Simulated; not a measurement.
**ZnS (Wurtzite-2H) under changes of volume**

One of the cells (19.603 Å³/atom); the others are scaled copies at fixed shape and fractional positions:

```xyz
4
Lattice="3.8110 0.0000 0.0000 -1.9055 3.3004 0.0000 0.0000 0.0000 6.2340" Properties=species:S:1:pos:R:3 pbc="T T T"
Zn    1.9055    1.1001    3.1170
Zn    0.0000    2.2003    0.0000
S     1.9055    1.1001    5.5171
S     0.0000    2.2003    2.4001
```

```yaml
Program: an electronic-structure code
Functional: r2SCAN
Potentials_or_basis: all-electron LAPW, scalar-relativistic
Cutoff: 264 eV (chosen from the basis error)
Basis_error_allowed: 0.002 eV/atom
k_mesh: 8 × 8 × 5
Occupations: fermi-dirac, width 0.05 eV
Spin: no spin polarisation
```

```csv
volume (Å³/atom),energy over the lowest point (meV/atom),pressure (GPa),gap on the mesh (eV),largest force (eV/Å)
18.427,20.52,5.7,3.13,0.400
18.819,9.07,3.7,3.03,0.370
19.211,2.39,1.8,2.93,0.343
19.603,0.00,0.2,2.83,0.318
19.995,1.47,-1.3,2.73,0.294
20.387,6.41,-2.7,2.63,0.272
20.779,?,?,?,?
```

Q: What does the run at 20.779 Å³/atom give?

A: Energy over the lowest point 14.47 meV/atom; pressure -3.9 GPa; gap on the mesh 2.54 eV; largest force 0.251 eV/Å.

Worked out: A Birch-Murnaghan fit of order 3 (a polynomial in V^(-2/3)) to the other rows has its minimum at 19.64 Å³/atom with B0 = V·E''(V) = 78 GPa and B' = 4.3 at fixed shape and positions, which overstates the stiffness. It gives 14.48 meV/atom at 20.779 Å³/atom, against the run's 14.47, and -dE/dV = -3.9 GPa, against -3.9. A straight line through the other rows of the gap, of slope -4.95 eV per unit of ln V (its deformation potential), extrapolates to 2.54 eV, against the run's 2.54.

Energies are extrapolated to zero smearing.

Run times: 7 timed runs behind this (r2SCAN single point; inputs of 4 atoms) took 25 to 36 s of wall time each (median 27 s), on 2 threads of Intel Xeon Platinum 8375C (Ice Lake). Launch command: `dft run input.yaml --threads 2 --pin off --max-ram 6144MiB --backend cpu --events-out ev --progress --plain --runs-dir out`. The hosts were shared, and the program was a development build.
